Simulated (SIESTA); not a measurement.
# SiOs under changes of volume

One of the cells (12.931 Å³/atom); the others are scaled copies at fixed shape and fractional positions:

```
Os Si
1.0
     2.95725    0.00000    0.00000
     0.00000    2.95725    0.00000
     0.00000    0.00000    2.95725
Os Si
1 1
Direct
  0.00000 0.00000 0.00000
  0.50000 0.50000 0.50000
```

The cell comes from a database or a generator and needn't be the stable form of this composition.

- Program: SIESTA 5.4.2
- Functional: PBE
- Potentials or basis: PseudoDojo 0.4 standard (PBE files)
- Basis: DZP (energy shift 0.002 Ry)
- Grid cutoff: 800 Ry
- Energy shift: 0.002 Ry
- k mesh: 9 × 9 × 9
- Occupations: fermi-dirac, width 0.05 eV
- Spin: no spin polarisation

```tsv
volume (Å³/atom)	energy over the lowest point (meV/atom)	pressure (GPa)
11.917	104.00	32.8
12.170	59.28	23.8
12.424	28.21	15.7
12.931	0.00	2.7
13.185	?	?
13.438	9.81	-8.1
```

**Question.** What does the run at 13.185 Å³/atom give?

**Answer.** Energy over the lowest point 0.56 meV/atom; pressure -3.2 GPa.

Worked out: A Birch-Murnaghan fit of order 3 (a polynomial in V^(-2/3)) to the other rows has its minimum at 13.04 Å³/atom with B0 = V·E''(V) = 291 GPa and B' = 5.0. It gives 0.74 meV/atom at 13.185 Å³/atom, against the run's 0.56, and -dE/dV = -3.2 GPa, against -3.2.

Energies are extrapolated to zero smearing.

Caveats: semicore shells carry a single zeta, which can move pressures by several GPa and volumes by a few percent; the basis of atomic orbitals isn't converged, which shifts pressures, moduli and gaps.

Timing: 6 timed runs behind this (PBE single point; inputs of 2 atoms) took 88 s to 1.7 min of wall time each (median 93 s), on one thread of Arm Neoverse V1. Launch command of the longest: `siesta SiOs.fdf > SiOs.out 2>&1`. The hosts were shared, so the times are rough.
